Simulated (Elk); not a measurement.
**BP: equation of state with LDA**

**What was measured.**

From “Equation of state of single-crystal cubic boron phosphide”, 2014, arxiv:1407.1677, for a bulk crystal of BP at 300 K: bulk modulus 179 ± 1 GPa.

BP:

```
CELL_PARAMETERS angstrom
0.00000 2.26900 2.26900
2.26900 0.00000 2.26900
2.26900 2.26900 0.00000
ATOMIC_POSITIONS crystal
P 0.75000 0.75000 0.75000
B 0.00000 0.00000 0.00000
```

```
Program             : Elk 11.2.3 (patched build)
Task                : equation of state
Functional          : LDA
Potentials or basis : APW+lo converged
rgkmax              : 10
k mesh              : 10 × 10 × 10
Occupations         : fermi-dirac, width 0.05 eV
Spin                : no spin polarisation
```

```yaml
Equilibrium_volume: 11.32 Å³/atom
Bulk_modulus: 176 GPa
Pressure_derivative_of_the_bulk_modulus: 3.8
```

Energy against volume, from the lowest point:
| volume (Å³/atom) | energy (meV/atom) |
| --- | --- |
| 10.981 | 5.33 |
| 11.214 | 0.00 |
| 11.448 | 0.20 |
| 11.682 | 5.43 |
| 11.915 | 15.20 |
| 12.149 | 29.08 |
| 12.383 | 46.70 |

All runs of the series together: 24 min on 2 threads of Intel(R) Xeon(R) Platinum 8259CL CPU @ 2.50GHz (Skylake/Cascade Lake) (shared host).

A measured bulk modulus of BP is 179 GPa (300 K; “Equation of state of single-crystal cubic boron phosphide”, 2014, arxiv:1407.1677); the calculated 176 GPa misses it by -1.8 %. 3 values of this kind are on record (173 to 179 GPa); this one was drawn at random among those near their median, those with a stated uncertainty first. The fit is for a static lattice scaled at fixed shape and fixed fractional positions.

LDA usually gives volumes a few per cent too small.
